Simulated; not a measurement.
The system is NiO2.

```
Ni O
1.0
     2.43770   -1.40705    0.00000
     2.43770    1.40705    0.00000
    -1.60732    0.00000    4.52531
Ni O
1 2
Direct
  0.00000 0.00000 0.00000
  0.26200 0.26200 0.76900
  0.73800 0.73800 0.23100
```

Base run:

```yaml
Program: an electronic-structure code
Functional: PBEsol
Potentials_or_basis: all-electron LAPW, scalar-relativistic
Cutoff: 417 eV (chosen from the basis error)
Basis_error_allowed: 0.002 eV/atom
k_mesh: 11 × 11 × 6
Occupations: fermi-dirac, width 0.05 eV
Spin: collinear spin, ferromagnetic start
Starting_moments: "[1.0, 0.0, 0.0] μB"
Hubbard_terms: Ni d U = 2 eV
```

Its results: band gap on the k mesh 0.99 eV, indirect (least direct gap 1.14 eV); pressure -17.2 GPa; net moment 0.00 μB per cell; largest force 2.055 eV/Å.

**Question.** The run is repeated on the same cell with these changes: hubbard terms from Ni d U = 2 eV to Ni d U = 8 eV. What comes out?

**Answer.** Band gap on the k mesh none (metal or under the smearing width); pressure -3.5 GPa; net moment 0.00 μB per cell; site moments Ni +1.11; O -0.50 μB; largest force 1.084 eV/Å.

Caveats: the magnetic state may not be the lowest; U is the effective U less J, on atomic orbitals that reach past the spheres; forces of over 1 eV/Å show positions far from the minimum, so gaps and moduli don't describe the material at rest; the starting moments weren't kept; an odd mesh through Γ misses points on the zone boundary, where band edges often lie (some runs).

Cost: of two timed runs behind this (inputs of 3 atoms), the shorter needed 28 s of wall time and the longer 3.2 min, on 4 threads of AMD EPYC 9R45 (Zen 5). Launch command: `dft run input.yaml --threads 4 --pin off --max-ram 12288MiB --backend cpu --events-out ev --progress --plain --runs-dir out`. The hosts were shared with other jobs. The program was a development build.
